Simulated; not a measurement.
## GaN: a vibration from a frozen displacement

Method: DFT PBE, scalar-relativistic, plane waves, PAW. Settings: plane waves to 420 eV, k-mesh 12×12×6 (Γ-centred), Gaussian smearing 0.05 eV. No spin polarisation. Energies are free energies at this smearing, counted from the undisturbed cell; pressure is positive in compression.

Zero of the scan (relaxed at this level):

```
Ga N
1.0
     3.21843    0.00000    0.00000
    -1.60921    2.78724    0.00000
     0.00000    0.00000    5.24303
Ga N
2 2
Direct
  0.33333 0.66667 0.99913
  0.66667 0.33333 0.49913
  0.33333 0.66667 0.37587
  0.66667 0.33333 0.87587
```

Every Ga atom is moved by x along the Cartesian unit vector (1.000, 0.000, 0.000); the cell and all other atoms stay fixed. The cell's volume is 47.03 Å³; the moved atoms weigh 139.446 u together and the others 28.014 u. Some rows repeat others by symmetry and weren't run.

```csv
x (Å),ΔE (meV/cell),total force on the moved atoms along the move (eV/Å),pressure (GPa)
-0.3000,1138.93,8.1074,8.9511
-0.2625,858.10,6.8846,6.7683
-0.2250,621.55,5.7444,4.9173
-0.1875,426.38,4.6756,3.3827
-0.1500,270.12,3.6672,2.1485
-0.1125,150.73,2.7074,1.2021
-0.0750,66.61,1.7844,0.5335
-0.0375,16.59,0.8860,0.1353
0.0000,0.00,0.0000,0.0030
0.0375,16.59,-0.8860,0.1353
0.0750,66.61,-1.7844,0.5335
0.1125,150.73,-2.7074,1.2021
0.1500,270.12,-3.6672,2.1485
0.1875,426.38,-4.6756,3.3827
0.2250,621.55,-5.7444,4.9173
0.2625,858.10,-6.8846,6.7683
0.3000,1138.93,-8.1074,8.9511
```

Problem. What frequency belongs to this motion?

Solution. The force constant is k = −dF/dx = 23.627 eV/Å², from the parabola through x = -0.0375, 0 and 0.0375. In every cell the moved atoms swing against the rest, so the mass is μ = m₁m₂/(m₁ + m₂) = 23.328 u, and ν̃ = 521.5 cm⁻¹ × √(|k|/μ) = 525 cm⁻¹. To first order in x, and within 1 %, the force on every atom lies along the move and, within each of the two groups, in proportion to the atom's mass, so this is itself a mode at the zone centre of this cell, taken without macroscopic field (the transverse frequency in a polar insulator).

Problem. How far does the harmonic law reach?

Solution. At x = -0.300 Å, kx²/2 = 1063.20 meV against the computed 1138.93 meV (+7.1 %): the well is still close to harmonic there.

Problem. The pressure changes with x². What does that say about the frequency under compression?

Solution. With E = k(V)x²/2, k ∝ V^(−2γ) and x scaling with the cell as V^(1/3), P − P0 = −∂E/∂V = (2γ − 2/3) ΔE/V. At x = 0.0750 Å, V(P − P0) = 47.03 × 0.53046 / 160.2 eV = 155.72 meV and ΔE = 66.61 meV, so γ = 1/3 + V(P − P0)/(2ΔE) = 1.50. This is the Grüneisen parameter of the motion under uniform scaling of the cell: shrinking the cell evenly by 1 % in volume raises the frequency by about 1.50 %.

Cost: 9 of the runs behind this (PBE single point; inputs of 4 atoms) needed 2.7 to 11 s of wall time each (median 10 s), on 1 to 2 threads of Arm Neoverse V2 or Intel Xeon 6975P-C (Granite Rapids). Launch command of the longest: `dft run input.yaml --threads 1 --pin off --max-ram 2560MiB --backend cpu --events-out ev --progress --plain --runs-dir out`. The hosts were shared, and the program was a development build.
